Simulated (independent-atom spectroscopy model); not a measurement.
k-ratios are calculated against notional pure-element standards by Monte Carlo with 8000 tracks; absorption is included, secondary fluorescence is not, and H to Be give no line.

Question: At 20 keV and take-off angle 40° a compound of density 7.493 g/cm³ gives the k-ratios Co Kα 0.290, As Lα 0.480. It holds only these elements. What is its simplest formula?

Answer: The composition follows by iterating the matrix correction: CoAs₂, with mass fractions Co 28.2 %, As 71.8 %. The matrix corrections, mass fraction over k-ratio, are Co 0.97, As 1.50; the escaping fractions of the generated X-rays are Co 0.97, As 0.42.

Run: 0.92 s of CPU time on 1 thread of Intel(R) Xeon(R) Processor @ 2.60GHz (shared host), peak memory 0.87 GiB. The time includes the standards where they had not yet been cached.
